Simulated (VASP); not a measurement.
HgSe, 2 atoms in the cell. It takes space group Fm-3m (No. 225, cubic). The conventional cell has a = 5.809 Å, b = 5.809 Å, c = 5.809 Å, α = 90.00°, β = 90.00°, γ = 90.00°. Hg (site symmetry m-3m) has 6 Se at 2.90 Å as nearest neighbours. Se (site symmetry m-3m) has 6 Hg at 2.90 Å as nearest neighbours. Measurements of this composition are mostly on another form, of space group No. 216.

```yaml
Program: VASP 6.6.1
Task: single point
Functional: r2SCAN
Potentials_or_basis: VASP PAW PBE potentials, release 64 (Hg, Se)
Cutoff: 520 eV
k_mesh: 14 × 14 × 14
Occupations: gaussian, width 0.15 eV
Spin: no spin polarisation
Dipole_correction: no
Further_INCAR_settings: ALGO = Normal; EDIFF = 1e-06; NBANDS = 16
```

Potentials or basis: VASP PAW PBE potentials, release 64 (Hg, Se).

The run is started by

```bash
$ cat potpaw_PBE.64/Hg/POTCAR potpaw_PBE.64/Se/POTCAR > POTCAR
$ cp INCAR.step1 INCAR
$ mpirun -np 1 vasp_std > vasp.out
$ cp INCAR.step2 INCAR
$ mpirun -np 1 vasp_std > vasp.out
```

Hardware: 1 thread of Intel(R) Xeon(R) Platinum 8259CL CPU @ 2.50GHz (Skylake/Cascade Lake), on a shared host.

Question: How long does it take, and how much memory?

Answer: Run time: 3.4 min on 1 thread of Intel(R) Xeon(R) Platinum 8259CL CPU @ 2.50GHz (Skylake/Cascade Lake) (shared host), peak memory 0.25 GiB. Counts: scf iterations 11, k points 104.
